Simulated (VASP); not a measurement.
Input of a VASP 6.6.1 run:

File INCAR:

```
SYSTEM = NdTe
PREC = Accurate
ENCUT = 600
EDIFF = 1E-6
ISMEAR = 0
SIGMA = 0.05
LREAL = .False.
LASPH = .True.
NELM = 150
ALGO = Normal
ISIF = 3
LWAVE = .False.
LCHARG = .False.
ISPIN = 2
MAGMOM = 3 0
LORBIT = 11
LMAXMIX = 6
METAGGA = R2SCAN
LMIXTAU = .True.
IVDW = 12
VDW_S6 = 1.0
VDW_S8 = 0.78981345
VDW_A1 = 0.49484001
VDW_A2 = 5.73083694
IBRION = 2
NSW = 40
EDIFFG = -0.005
```

The input KPOINTS:

```
Automatic mesh
0
Gamma
  7 7 7
  0 0 0
```

Contents of POSCAR:

```
NdTe
1.0
    0.0000000000      3.1310000000      3.1310000000
    3.1310000000      0.0000000000      3.1310000000
    3.1310000000      3.1310000000      0.0000000000
Nd Te
1 1
Direct
    0.0000000000      0.0000000000      0.0000000000
    0.5000000000      0.5000000000      0.5000000000
```

Potentials or basis: VASP PAW PBE potentials, release 64 (Nd, Te).

The run is started by

```bash
$ cat potpaw_PBE.64/Nd/POTCAR potpaw_PBE.64/Te/POTCAR > POTCAR
$ mpirun -np 1 vasp_std > vasp.out
```

(1) What does it give for the net moment?

(2) What does it give for the relaxed cell?

(3) Estimate the relaxed volume.

(4) What does it give for the dispersion energy per atom?

Answers

(1) 3.71 μB per cell.

(2) a = 4.522 Å, b = 4.522 Å, c = 4.522 Å, α = 60.00°, β = 60.00°, γ = 60.00°.

(3) 32.69 Å³/atom.

(4) -0.202 eV.

Caveat: the magnetic or orbital state may not be the lowest; the PAW data sets were made with another functional, which shifts forces and pressure a little; without U or exact exchange the f levels are misplaced, which can close gaps and shift moments and volumes; pairwise dispersion overbinds metals, which lowers pressure and volume.

The r2SCAN+D3(BJ) cell relaxation behind this (2 atoms in its input) took 37 min on one MPI rank of Intel Xeon Platinum 8175M (Skylake/Cascade Lake). The host was shared with other jobs, which can slow a run.
